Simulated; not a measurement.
## TaW under changes of volume

One of the cells (16.837 Å³/atom); the others are scaled copies at fixed shape and fractional positions:

```
W Ta
1.0
     1.61413   -2.30703    0.00000
     1.61413    2.30703    0.00000
     0.00000    0.00000    4.52140
W Ta
1 1
Cartesian
  1.6141 0.0000 2.2607
  0.0000 0.0000 0.0000
```

The cell comes from a database or a generator and needn't be the stable form of this composition.

| Quantity | Value |
| --- | --- |
| Program | unnamed code |
| Functional | PBEsol |
| Potentials or basis | all-electron LAPW, scalar-relativistic |
| Cutoff | 302 eV (chosen from the basis error) |
| Basis error allowed | 0.0005 eV/atom |
| k mesh | 10 × 10 × 6 |
| Occupations | fermi-dirac, width 0.05 eV |
| Spin | no spin polarisation |

| volume (Å³/atom) | energy over the lowest point (meV/atom) | pressure (GPa) |
| --- | --- | --- |
| 15.827 | 24.51 | 12.0 |
| 16.163 | 5.97 | 5.7 |
| 16.500 | 0.00 | 0.1 |
| 16.837 | 5.37 | -5.0 |
| 17.174 | ? | ? |
| 17.510 | 45.61 | -13.8 |
| 17.847 | 78.56 | -17.5 |

What does the run at 17.174 Å³/atom give?

Energy over the lowest point 20.92 meV/atom; pressure -9.6 GPa.

Worked out: A Birch-Murnaghan fit of order 3 (a polynomial in V^(-2/3)) to the other rows has its minimum at 16.50 Å³/atom with B0 = V·E''(V) = 264 GPa and B' = 4.3 at fixed shape and positions, which overstates the stiffness. It gives 20.95 meV/atom at 17.174 Å³/atom, against the run's 20.92, and -dE/dV = -9.7 GPa, against -9.6.

Energies are extrapolated to zero smearing.

Cost: 7 timed runs behind this (PBEsol single point; inputs of 2 atoms) needed 95 to 99 s of wall time each (median 96 s), on one thread of Arm Neoverse V1. Launch command: `dft run input.yaml --threads 1 --pin off --max-ram 3072MiB --backend cpu --events-out ev --progress --plain --runs-dir out`. The hosts were shared with other jobs. The program was a development build.
